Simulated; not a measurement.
Runs of the program on TiSeS. The structure is trigonal, space group P3m1 (No. 156). The conventional cell has a = 3.488 Å, b = 3.488 Å, c = 6.182 Å, α = 90.00°, β = 90.00°, γ = 120.00°. Around Se (site symmetry 3m) lie 3 Ti at 2.57 Å. Ti (site symmetry 3m) has 3 S at 2.41 Å and 3 Se at 2.57 Å as nearest neighbours. Around S (site symmetry 3m) lie 3 Ti at 2.41 Å. The cell comes from a database or a generator and needn't be the stable form of this composition.

| level | U | hubbard projectors | double counting | gap on the mesh (eV) | pressure (GPa) | largest force (eV/Å) |
| --- | --- | --- | --- | --- | --- | --- |
| LDA+U | Ti d U = 8 eV | ortho-atomic (the default) | fll (the default) | 1.34 | 3.3 | 0.50 |
| LDA+U | Ti d U = 2 eV | ortho-atomic (the default) | fll (the default) | none | (c) | 0.18 |
| LDA | - | - | - | none | -5.2 | 0.32 |
| LDA+U | Ti d U = 3 eV | ortho-atomic (the default) | fll (the default) | none | (d) | 0.15 |
| LDA+U | Ti d U = 4 eV | ortho-atomic (the default) | fll (the default) | 0.18 | -1.6 | (b) |
| LDA+U | Ti d U = 6 eV | ortho-atomic (the default) | fll (the default) | 0.72 | 0.8 | 0.33 |
| LDA+U | Ti d U = 1 eV | ortho-atomic (the default) | fll (the default) | none | -4.5 | 0.25 |
| LDA+U | Ti d U = 5 eV | ortho-atomic (the default) | fll (the default) | (a) | -0.4 | 0.24 |

Alike in all rows: task band structure; potentials or basis built-in PAW; no spin polarisation; cell as given; k mesh 9 × 9 × 5; cutoff (eV) 420; smearing fermi-dirac 0.05 eV.

Task: Fill in the values left out.

Result: (a) 0.43; (b) 0.16; (c) -3.6; (d) -2.7.

Caveats: the PAW data sets come from PBE, with cores solved anew for the run's functional, which leaves a small shift of forces and pressure; U without spin polarisation on a metal has little footing (some runs).

A k mesh can miss the band edges, and the runs leave out spin-orbit coupling on Se.

A gap of «none» marks a metal or a gap under the smearing width.

Wall times with 3 atoms in the input: LDA+U band structure (7 runs), 13 to 18 s each; LDA band structure, 15 s. They ran on 2 threads of Arm Neoverse V1. Launch command: `dft run input.yaml --threads 2 --pin off --max-ram 5632MiB --backend cpu --events-out ev --progress --plain --runs-dir out`. The times give a sense of scale, and aren't a controlled comparison. The hosts were shared, and the program was a development build.
